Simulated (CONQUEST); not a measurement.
# AlAg under changes of volume

One of the cells (16.418 Å³/atom); the others are scaled copies at fixed shape and fractional positions:

```
Ag Al
1.0
     2.92639    0.00000    0.00000
     0.00000    4.42760    0.00000
     0.00000    0.00000    5.06865
Ag Al
2 2
Direct
  0.00000 0.00000 0.33333
  0.50000 0.00000 0.83333
  0.00000 0.50000 0.00000
  0.50000 0.50000 0.50000
```

The cell comes from a database or a generator and needn't be the stable form of this composition.

- Program: CONQUEST 1.3
- Functional: PBEsol
- Potentials or basis: PseudoDojo NC PBEsol, DZP, grid of 32 × 48 × 48 points
- k mesh: 9 × 6 × 5
- Occupations: fermi-dirac, width 0.05 eV
- Spin: no spin polarisation

```tsv
volume (Å³/atom)	energy over the lowest point (meV/atom)	pressure (GPa)	largest force (eV/Å)
15.433	18.22	6.9	0.006
15.762	7.08	4.2	0.005
16.090	?	?	?
16.418	0.00	-0.4	0.004
16.747	2.84	-2.2	0.005
17.075	9.21	-4.0	0.002
17.404	18.96	-5.4	0.006
```

Problem. What does the run at 16.090 Å³/atom give?

Solution. Energy over the lowest point 1.28 meV/atom; pressure 1.6 GPa; largest force 0.004 eV/Å.

Worked out: A Birch-Murnaghan fit of order 3 (a polynomial in V^(-2/3)) to the other rows has its minimum at 16.35 Å³/atom with B0 = V·E''(V) = 102 GPa and B' = 5.0 at fixed shape and positions, which overstates the stiffness. It gives 1.24 meV/atom at 16.090 Å³/atom, against the run's 1.28, and -dE/dV = 1.7 GPa, against 1.6.

Energies are extrapolated to zero smearing.

Caveats: the basis of atomic orbitals isn't converged, which shifts pressures, moduli and gaps.

Run times: 6 timed runs behind this (PBEsol equation of state) needed 59 to 89 s of wall time each (median 68 s), on one thread of AMD EPYC 9R45 (Zen 5). Launch command: `OMP_NUM_THREADS=1 Conquest`. The hosts were shared with other jobs.
